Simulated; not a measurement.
HfGe2 and LuGe2: one element swapped

```xyz
6
Lattice="3.8020 0.0000 0.0000 1.9010 -7.4757 0.0000 0.0000 0.0000 -3.7665" Properties=species:S:1:pos:R:3 pbc="T T T"
Hf    1.9010   -5.8908   -2.8249
Hf    3.8020   -1.5848   -0.9416
Ge    3.8020   -3.7378   -2.8249
Ge    1.9010   -3.7378   -0.9416
Ge    1.9010   -0.8821   -2.8249
Ge    3.8020   -6.5936   -0.9416
```

All energies were calculated with an electronic-structure code (PBE; 420 eV; 8×8×8 Γ-centred mesh; fermi-dirac occupations of width 0.100 eV). Spin: none. Single points at fixed atoms.

Now every Hf is replaced by Lu on the same fractional sites, and the cell goes from 17.84 to 20.11 Å³ an atom (a = 3.957 Å, b = 8.028 Å, c = 3.920 Å, α = 90.00°, β = 90.00°, γ = 75.73°; 8×8×8 Γ-centred mesh, fermi-dirac occupations of width 0.013 eV).

How do gap, charges, pressure and binding respond?

The runs give:

| quantity | HfGe2 | LuGe2 |
| --- | --- | --- |
| pressure (GPa) | 2.2 | 0.5 |
| formation energy (eV/atom) | -0.465 | -0.544 |

Mean Bader charges in e: Hf +1.39 becomes Lu +1.45; Ge -0.69 → -0.72. Lu is about as electronegative as Hf (Pauling 1.27 against 1.30), and the charges barely move. Neither shows a clear gap on its mesh.

Origins: HfGe2, a database entry at a slightly scaled volume; LuGe2, a known structure type with other elements put in, at an estimated volume. An invented cell need not be a known compound.

Caveats: atoms and cells are not relaxed; pressure is positive in compression; a dash marks a value that doesn't apply or isn't given.

Cost: of two timed runs behind this (inputs of 6 atoms), the shorter took 1.8 min of wall time and the longer 2.3 min, on one thread (processor not recorded). The program was a development build.
